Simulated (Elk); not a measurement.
**InAs in Elk: convergence with rgkmax**

The system is InAs.

```xyz
2
Lattice="0.0000 3.0180 3.0180 3.0180 0.0000 3.0180 3.0180 3.0180 0.0000" Properties=species:S:1:pos:R:3 pbc="T T T"
In    0.0000    0.0000    0.0000
As    4.5270    4.5270    4.5270
```

```yaml
Program: Elk 11.2.3 (patched build)
Task: convergence study
Functional: PBE
Potentials_or_basis: APW+lo
rgkmax: 4
k_mesh: 5 × 5 × 5
Occupations: fermi-dirac, width 0.05 eV
Spin: no spin polarisation
```

These are the settings of the first run; the series varies rgkmax, with any setting tied to it.

Hardware: 4 threads of Arm Neoverse V1, with other jobs on the host.

| rgkmax | energy less the tightest run, at zero smearing (meV/atom) | SCF cycles | CPU time (s) | peak memory (GiB) |
| --- | --- | --- | --- | --- |
| 4 | 6676.33 | 17 | 13 | 0.11 |
| 5 | 2556.97 | 16 | 13 | 0.11 |
| 6 | 852.62 | 17 | 15 | 0.11 |
| 7 | 240.61 | 17 | 18 | 0.12 |
| 8 | 59.81 | 17 | 23 | 0.12 |
| 9 | 13.55 | 17 | 34 | 0.14 |
| 10 | 2.55 | 17 | 57 | 0.17 |
| 11 | 0.00 | 17 | 110 | 0.22 |

Not settled before the last step: the energy (to 1 meV/atom). The tightest run that finished is the yardstick and may itself not be fully converged.

Caveat, for the tightest run too: the k mesh is coarse (spacing up to 0.36 Å⁻¹), so the values aren't converged; some core charge leaks from the spheres.
